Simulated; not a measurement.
Crystal: TiFe.

```xyz
2
Lattice="2.9760 0.0000 0.0000 0.0000 2.9760 0.0000 0.0000 0.0000 2.9760" Properties=species:S:1:pos:R:3 pbc="T T T"
Fe    0.0000    0.0000    0.0000
Ti    1.4880    1.4880    1.4880
```

Alike in all runs: program unnamed; functional PBEsol; potentials or basis built-in PAW; cutoff 420 eV (not typed: the program's choice for these potentials); k mesh 8 × 8 × 8; occupations fermi-dirac, width 0.05 eV.

**Question.** Only the start or the spin constraint differs. Which run ends lowest in energy?
A. collinear spin, ferromagnetic start of up to 3 μB; fixed moment 4
B. collinear spin, ferromagnetic start of up to 0.75 μB; fixed moment 1
C. collinear spin, ferromagnetic start of up to 2.25 μB; fixed moment 3
D. collinear spin, ferromagnetic start of up to 1.5 μB; fixed moment 2
E. collinear spin, ferromagnetic start of up to 3.75 μB; fixed moment 5
F. collinear spin, program default start; fixed moment 0

**Answer.** F.

```csv
start,free energy over the lowest (meV/atom),net moment (μB),site or absolute moments (μB),gap
"collinear spin, ferromagnetic start of up to 0.75 μB; fixed moment 1",120.3,1.00,Fe +1.38; Ti -0.29,-
"collinear spin, ferromagnetic start of up to 6 μB; fixed moment 8",4287.5,8.00,Fe +4.18; Ti +2.24,-
"collinear spin, ferromagnetic start of up to 3 μB; fixed moment 4",995.9,4.00,Fe +2.86; Ti +0.67,-
"collinear spin, ferromagnetic start of up to 2.25 μB; fixed moment 3",639.2,3.00,Fe +2.45; Ti +0.29,-
"collinear spin, ferromagnetic start of up to 3.75 μB; fixed moment 5",1474.4,5.00,Fe +3.16; Ti +1.12,-
"collinear spin, ferromagnetic start of up to 4.5 μB; fixed moment 6",2133.2,6.00,Fe +3.46; Ti +1.56,-
"collinear spin, ferromagnetic start of up to 1.5 μB; fixed moment 2",345.9,2.00,Fe +2.04; Ti -0.09,-
"collinear spin, program default start; fixed moment 0",0.0,0.00,-,-
```

All polarised runs hold their moment fixed, so the table maps the energy against it. A still lower state may exist.

Caveats: the total moment is fixed, so each spin has its own Fermi level; the starting moments weren't kept (some runs).

Timing: 8 timed runs behind this (PBEsol single point; inputs of 2 atoms) needed 1.1 to 1.9 s of wall time each (median 1.3 s), on 2 threads of Arm Neoverse V2. Launch command: `dft run input.yaml --threads 2 --pin off --max-ram 5632MiB --backend cpu --events-out ev --progress --plain --runs-dir out`. The hosts were shared with other jobs. The program was a development build.
